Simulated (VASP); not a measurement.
# ZnO (zincite) (P6_3mc) in VASP: a series of runs

Aim: see how the results for ZnO (zincite) move with the level of theory and the settings. Levels: LDA, PBEsol, PBE. Tasks: single point.

Program: VASP 6.6.1. These are calculated values, not measurements. Logs are shortened: lines on timing, memory, paths and dates and some standing lists are left out, and cuts for length are marked.

**Measured values to compare with.**

From “Electronic structure of alkaline earth and post-transition metal oxides”, 2009, arxiv:0908.1581, for a bulk crystal of ZnO: band gap 3.37 eV.

How close the calculation comes is told below.

## 1. The structure

Symmetry: P6_3mc, No. 186, hexagonal system. Conventional cell: a = 3.249 Å, b = 3.249 Å, c = 5.206 Å, α = 90.00°, β = 90.00°, γ = 120.00°. Zn (site symmetry 3m) is surrounded by 4 O at 1.97 to 1.98 Å. O (site symmetry 3m) is surrounded by 4 Zn at 1.97 to 1.98 Å.

## 2. Single point, LDA

INCAR reads:

```
PREC = Accurate ; ENCUT = 520
EDIFF = 1E-6 ; ISMEAR = -1
SIGMA = 0.02 ; LREAL = False
LASPH = True ; NELM = 80
ALGO = Normal ; ISIF = 2
LWAVE = False ; LCHARG = True
GGA = CA ; LVHAR = True
KPAR = 4
```

KPOINTS reads:

```
regular mesh
0
Gamma
  8 8 5
```

POSCAR reads:

```
ZnO
1.0
    3.2493080000      0.0000000000      0.0000000000
   -1.6246540000      2.8139832727      0.0000000000
    0.0000000000      0.0000000000      5.2057090000
Zn O
2 2
Direct
    0.3333333333      0.6666666667      0.5000000000
    0.6666666667      0.3333333333      0.0000000000
    0.6666666667      0.3333333333      0.3790100000
    0.3333333333      0.6666666667      0.8790100000
```

Potentials or basis: VASP PAW LDA potentials, release 64 (Zn, O).

Command:

```sh
$ cat potpaw_LDA.64/Zn/POTCAR potpaw_LDA.64/O/POTCAR > POTCAR
$ mpirun -np 4 vasp_std > vasp.out
```

OUTCAR:

```text
PREC = Accurate
   ENCUT = 520
   EDIFF = 1E-6
   ISMEAR = -1
   LREAL = False
   LASPH = True
   NELM = 80
   ISIF = 2
   GGA = CA

 ion  position               nearest neighbor table
   1  0.333  0.667  0.500-   4 1.97   3 1.98   3 1.98   3 1.98
   2  0.667  0.333  0.000-   3 1.97   4 1.98   4 1.98   4 1.98
   3  0.667  0.333  0.379-   2 1.97   1 1.98   1 1.98   1 1.98
   4  0.333  0.667  0.879-   1 1.97   2 1.98   2 1.98   2 1.98

  LATTYP: Found a hexagonal cell.
 ALAT       =     3.2493080000
 C/A-ratio  =     1.6020977390

  Lattice vectors:

 A1 = (   3.2493080000,   0.0000000000,   0.0000000000)
 A2 = (  -1.6246540000,   2.8139832727,   0.0000000000)
 A3 = (   0.0000000000,   0.0000000000,   5.2057090000)

Analysis of symmetry for initial positions (statically):
=====================================================================
 Subroutine PRICEL returns:
 Original cell was already a primitive cell.

 Routine SETGRP: Setting up the symmetry group for a
 hexagonal supercell.

 Subroutine GETGRP returns: Found 12 space group operations
 (whereof  6 operations were pure point group operations)
 out of a pool of 24 trial point group operations.

The static configuration has the point symmetry C_3v.
 The point group associated with its full space group is C_6v.

Analysis of symmetry for dynamics (positions and initial velocities):
=====================================================================
 Subroutine PRICEL returns:
 Original cell was already a primitive cell.

 Routine SETGRP: Setting up the symmetry group for a
 hexagonal supercell.

 Subroutine GETGRP returns: Found 12 space group operations
 (whereof  6 operations were pure point group operations)
 out of a pool of 24 trial point group operations.

The dynamic configuration has the point symmetry C_3v.
 The point group associated with its full space group is C_6v.

 Subroutine INISYM returns: Found 12 space group operations
 (whereof  6 operations are pure point group operations),
 and found     1 'primitive' translations

----------------------------------------------------------------------------------------

                                     Primitive cell

  volume of cell :      47.5984

[... 87 lines left out ...]
   LNONCOLLINEAR =      F non collinear calculations
   LSORBIT =      F    spin-orbit coupling
   LASPH  =      T    aspherical Exc in radial PAW
   ENCUT  =  520.0 eV  38.22 Ry    6.18 a.u.   6.04  6.04  9.68*2*pi/ulx,y,z
   NELM   =     80;   NELMIN=  2; NELMDL= -5     # of ELM steps
   EDIFF  = 0.1E-05   stopping-criterion for ELM
   LREAL  =      F    real-space projection
   EDIFFG = 0.1E-04   stopping-criterion for IOM
   NSW    =      0    number of steps for IOM
   IBRION =     -1    ionic relax: 0-MD 1-quasi-New 2-CG
   NFREE  =      0    steps in history (QN), initial steepest desc. (CG)
   ISIF   =      2    stress and relaxation
   ISYM   =      2    0-nonsym 1-usesym 2-fastsym
   POTIM  = 0.5000    time-step for ionic-motion
   TEBEG  =    0.0;   TEEND  =   0.0 temperature during run
   PSTRESS=    0.0 pullay stress
   NELECT =      36.0000    total number of electrons
   NUPDOWN=      -1.0000    fix difference up-down
   EMIN   =  10.00;   EMAX   =-10.00  energy-range for DOS
   EFERMI =   0.00;   METHOD = LEGACY
   ISMEAR =    -1;   SIGMA  =   0.02  broadening in eV -4-tet -1-fermi 0-gaus
   EFERMI_NEDOS =   21; number of points for ismear=-14 and -15
   IALGO  =     38    algorithm
   IMIX   =      4    mixing-type and parameters
     AMIX     =   0.40;   BMIX     =  1.00
     AMIX_MAG =   1.60;   BMIX_MAG =  1.00
  volume/ion in A,a.u.               =      11.90        80.30
  Fermi-wavevector in a.u.,A,eV,Ry     =   1.491574  2.818667 30.270160  2.224794
  Thomas-Fermi vector in A             =   2.604212
   LORBIT       =      0    0 simple, 1 ext, 2 COOP (PROOUT), +10 PAW based schemes
   GGA     = CA    functional components
   LHFCALC =     F    Hartree Fock is set to
   AEXX    =    0.0000 exact exchange contribution
   IVDW    =     0    specifies the selected vdW correction
   LEPSILON=     F    determine dielectric tensor
   LRPA    =     F    only Hartree local field effects (RPA)
 non-spin polarized calculation
  energy-cutoff  :      520.00
  volume of cell :       47.60
 maximum number of plane-waves:      1299
   NGX = 13   NGY = 13   NGZ = 19

 number of electron      36.0000017 magnetization

 Free energy of the ion-electron system (eV)
  ---------------------------------------------------
  ext. energy  EPLUGINS =         0.00000000
  ---------------------------------------------------
  free energy    TOTEN  =       -21.12149411 eV

  energy without entropy =      -21.12149411  energy(sigma->0) =      -21.12149411

 E-fermi :   1.2619     XC(G=0): -11.4634

 val. band max:        0.8759088179   @ k =   0.0000   0.0000   0.0000
 cond. band min:       1.6181001207   @ k =   0.0000   0.0000   0.0000
 fundamental gap:      0.7421913028
 Fermi energy:         1.2618587112

 k-point     1 :       0.0000    0.0000    0.0000
  band No.  band energies     occupation
      1     -16.9236      2.00000
      2     -16.1466      2.00000
      3      -4.8898      2.00000
      4      -4.8898      2.00000
      5      -4.8521      2.00000
      6      -4.8213      2.00000
[... 589 lines left out ...]
     21       9.3329      0.00000
     22       9.4593      0.00000

 [... further k-points ...]

------------------------ aborting loop because EDIFF is reached ----------------------------------------

  FORCE on cell =-STRESS in cart. coord.  units (eV):
  Direction    XX          YY          ZZ          XY          YZ          ZX
  --------------------------------------------------------------------------------------
  -------------------------------------------------------------------------------------
  Total       -1.9742000     -1.9742000     -1.4400637      0.0000000      0.0000000     -0.0000000
  in kB      -66.4522131    -66.4522131    -48.4730104      0.0000000      0.0000000     -0.0000000
  external PRESSURE =     -60.4591456 kB  Pullay stress =       0.0000000 kB

 VOLUME and BASIS-vectors are now :
 -----------------------------------------------------------------------------
  energy-cutoff  :      520.00
  volume of cell :       47.60
      direct lattice vectors                 reciprocal lattice vectors
     3.249308000  0.000000000  0.000000000     0.307757836  0.177684070  0.000000000
    -1.624654000  2.813983273  0.000000000     0.000000000  0.355368139  0.000000000
     0.000000000  0.000000000  5.205709000     0.000000000  0.000000000  0.192096792

 POSITION                                       TOTAL-FORCE (eV/Angst)
 -----------------------------------------------------------------------------------
     -0.00000      1.87599      2.60285        -0.000000     -0.000000     -0.055625
      1.62465      0.93799      0.00000        -0.000000     -0.000000     -0.055625
      1.62465      0.93799      1.97302        -0.000000      0.000000      0.055625
     -0.00000      1.87599      4.57587         0.000000     -0.000000      0.055625
 -----------------------------------------------------------------------------------
    total drift:                               -0.000000     -0.000001     -0.000255

  FREE ENERGIE OF THE ION-ELECTRON SYSTEM (eV)
  ---------------------------------------------------
  free  energy   TOTEN  =       -21.1214941141 eV

  energy  without entropy=      -21.1214941140  energy(sigma->0) =      -21.12149411
```

Wall time 8.9 s (4 MPI ranks of AMD EPYC 7R13 (Zen 3), shared host); peak memory 0.13 GiB.

What came out:

* Free energy: -21.1215 eV
* Pressure: -6.0 GPa
* Largest force: 0.056 eV/Å
* Band gap on the k mesh: 0.74 eV, direct

Forces on the atoms (eV/Å):
```
Zn   0.000  0.000 -0.056
Zn   0.000  0.000 -0.056
O    0.000  0.000  0.056
O    0.000  0.000  0.056
```

Levels at points of the mesh, in eV from the valence-band top:
```csv
k point,band 16,band 17,band 18,band 19,band 20,band 21
"(0.00, 0.00, 0.00)",-0.07,0.00,0.00,0.74,5.09,8.13
"(0.50, 0.00, 0.00)",-2.31,-1.31,-0.83,5.68,6.70,7.46
```

## 3. Single point, PBEsol

INCAR reads:

```
PREC = Accurate ; ENCUT = 250
EDIFF = 1E-6 ; ISMEAR = -1
SIGMA = 0.02 ; LREAL = False
LASPH = True ; NELM = 80
ALGO = Normal ; ISIF = 2
LWAVE = False ; LCHARG = True
GGA = PS ; LVHAR = True
KPAR = 4
```

KPOINTS is that of step 2.

POSCAR is that of step 2.

Potentials or basis: VASP PAW PBE potentials, release 64 (Zn, O).

Command:

```sh
$ cat potpaw_PBE.64/Zn/POTCAR potpaw_PBE.64/O/POTCAR > POTCAR
$ mpirun -np 4 vasp_std > vasp.out
```

OUTCAR:

```text
PREC = Accurate
   ENCUT = 250
   EDIFF = 1E-6
   ISMEAR = -1
   LREAL = False
   LASPH = True
   NELM = 80
   ISIF = 2
   GGA = PS

 ion  position               nearest neighbor table
   1  0.333  0.667  0.500-   4 1.97   3 1.98   3 1.98   3 1.98
   2  0.667  0.333  0.000-   3 1.97   4 1.98   4 1.98   4 1.98
   3  0.667  0.333  0.379-   2 1.97   1 1.98   1 1.98   1 1.98
   4  0.333  0.667  0.879-   1 1.97   2 1.98   2 1.98   2 1.98

  LATTYP: Found a hexagonal cell.
 ALAT       =     3.2493080000
 C/A-ratio  =     1.6020977390

  Lattice vectors:

 A1 = (   3.2493080000,   0.0000000000,   0.0000000000)
 A2 = (  -1.6246540000,   2.8139832727,   0.0000000000)
 A3 = (   0.0000000000,   0.0000000000,   5.2057090000)

Analysis of symmetry for initial positions (statically):
=====================================================================
 Subroutine PRICEL returns:
 Original cell was already a primitive cell.

 Routine SETGRP: Setting up the symmetry group for a
 hexagonal supercell.

[... 169 lines left out ...]
  free energy    TOTEN  =       -19.92610559 eV

  energy without entropy =      -19.92610349  energy(sigma->0) =      -19.92610454

 E-fermi :   1.4616     XC(G=0): -11.1755

 val. band max:        1.3099357603   @ k =   0.0000   0.0000   0.0000
 cond. band min:       1.5993536469   @ k =   0.0000   0.0000   0.0000
 fundamental gap:      0.2894178867
 Fermi energy:         1.4616401015

 k-point     1 :       0.0000    0.0000    0.0000
  band No.  band energies     occupation
      1     -17.3781      2.00000
      2     -16.7398      2.00000
      3      -4.7541      2.00000
      4      -4.6644      2.00000
      5      -4.6644      2.00000
      6      -4.6433      2.00000
[... 589 lines left out ...]
     21       9.6712      0.00000
     22       9.8043      0.00000

 [... further k-points ...]

------------------------ aborting loop because EDIFF is reached ----------------------------------------

  FORCE on cell =-STRESS in cart. coord.  units (eV):
  Direction    XX          YY          ZZ          XY          YZ          ZX
  --------------------------------------------------------------------------------------
  -------------------------------------------------------------------------------------
  Total      -22.0781317    -22.0781317    -21.7584937      0.0000000      0.0000000      0.0000000
  in kB     -743.1570855   -743.1570855   -732.3979672      0.0000000      0.0000000      0.0000000
  external PRESSURE =    -739.5707128 kB  Pullay stress =       0.0000000 kB

 VOLUME and BASIS-vectors are now :
 -----------------------------------------------------------------------------
  energy-cutoff  :      250.00
  volume of cell :       47.60
      direct lattice vectors                 reciprocal lattice vectors
     3.249308000  0.000000000  0.000000000     0.307757836  0.177684070  0.000000000
    -1.624654000  2.813983273  0.000000000     0.000000000  0.355368139  0.000000000
     0.000000000  0.000000000  5.205709000     0.000000000  0.000000000  0.192096792

 POSITION                                       TOTAL-FORCE (eV/Angst)
 -----------------------------------------------------------------------------------
     -0.00000      1.87599      2.60285         0.000000     -0.000000     -0.076149
      1.62465      0.93799      0.00000        -0.000000      0.000000     -0.076149
      1.62465      0.93799      1.97302         0.000000     -0.000000      0.076149
     -0.00000      1.87599      4.57587        -0.000000      0.000000      0.076149
 -----------------------------------------------------------------------------------
    total drift:                               -0.000002     -0.000003      0.000648

  FREE ENERGIE OF THE ION-ELECTRON SYSTEM (eV)
  ---------------------------------------------------
  free  energy   TOTEN  =       -19.9261055935 eV

  energy  without entropy=      -19.9261034869  energy(sigma->0) =      -19.92610454
```

stdout:

```text
POSCAR found type information on POSCAR ZnO
 POSCAR found :  2 types and       4 ions
 scaLAPACK will be used
 -----------------------------------------------------------------------------
|                                                                             |
|                                                                             |
|     You enforced a specific xc type in the INCAR file but a different       |
|     I HOPE YOU KNOW WHAT YOU ARE DOING!                                     |
|                                                                             |
 -----------------------------------------------------------------------------

 LDA part: xc-table for (Slater+PW92), standard interpolation
 POSCAR, INCAR and KPOINTS ok, starting setup
 FFT: planning ... GRIDC
 FFT: planning ... GRID_SOFT
 FFT: planning ... GRID
 WAVECAR not read
 entering main loop
```

It took 5.7 s on 4 MPI ranks of AMD EPYC 7R13 (Zen 3), shared host; peak memory 0.1 GiB.

The run converged, but a check on its numbers failed (symmetry, net force, bounds or a known fault of this set-up), so they aren't taken as properties of the crystal.

Caveat: the cutoff lies under the usual one of these potentials, so the numbers hold a large basis-set error; the pressure on the cell as given is tens of GPa; the PAW data sets were made with another functional, which shifts forces and pressure a little.

## 4. Single point, PBE

INCAR reads:

```
PREC = Accurate ; ENCUT = 520
EDIFF = 1E-6 ; ISMEAR = -1
SIGMA = 0.02 ; LREAL = False
LASPH = True ; NELM = 80
ALGO = Normal ; ISIF = 2
LWAVE = False ; LCHARG = True
GGA = PE ; LVHAR = True
KPAR = 4
```

KPOINTS is that of step 3.

POSCAR is that of step 3.

Command:

```sh
$ cat potpaw_PBE.64/Zn/POTCAR potpaw_PBE.64/O/POTCAR > POTCAR
$ mpirun -np 4 vasp_std > vasp.out
```

Run time: 13 s. Hardware: 4 MPI ranks of AMD EPYC 7R13 (Zen 3), shared host; peak memory 0.14 GiB.

It converged, with:

```
Free energy            : -17.8220 eV
Pressure               : 6.0 GPa
Largest force          : 0.074 eV/Å
Band gap on the k mesh : 0.79 eV, direct
```

Forces in eV/Å, atoms in the order of the input:
```
Zn   0.000  0.000 -0.074
Zn   0.000  0.000 -0.074
O    0.000  0.000  0.074
O    0.000  0.000  0.074
```

Stress tensor (GPa, compression positive):
```
5.44 0.00 0.00
0.00 5.44 0.00
0.00 0.00 7.20
```

Levels at points of the mesh, in eV from the valence-band top:
| k point | band 15 | band 16 | band 17 | band 18 | band 19 | band 20 | band 21 | band 22 |
| --- | --- | --- | --- | --- | --- | --- | --- | --- |
| (0.00, 0.00, 0.00) | -0.81 | -0.07 | 0.00 | 0.00 | 0.79 | 5.21 | 8.26 | 12.85 |
| (0.50, 0.00, 0.00) | -2.82 | -2.28 | -1.28 | -0.83 | 5.77 | 6.86 | 7.62 | 8.48 |

## 5. How close it comes

Step 2. A measured gap of ZnO is 3.37 eV (quoted in “Electronic structure of alkaline earth and post-transition metal oxides”, 2009, arxiv:0908.1581); the calculated 0.74 eV misses it by -2.63 eV. So large a miss can be the level of theory's own, or it may mean another phase, state or a wrong row. The value is that of LDA, without temperature or zero-point motion. Semilocal functionals fall short of measured gaps as a rule.

Step 4. A measured gap of ZnO is 3.37 eV (quoted in “Electronic structure of alkaline earth and post-transition metal oxides”, 2009, arxiv:0908.1581); the calculated 0.79 eV misses it by -2.58 eV. So large a miss can be the level of theory's own, or it may mean another phase, state or a wrong row. The value is that of PBE, without temperature or zero-point motion. Semilocal functionals fall short of measured gaps as a rule.
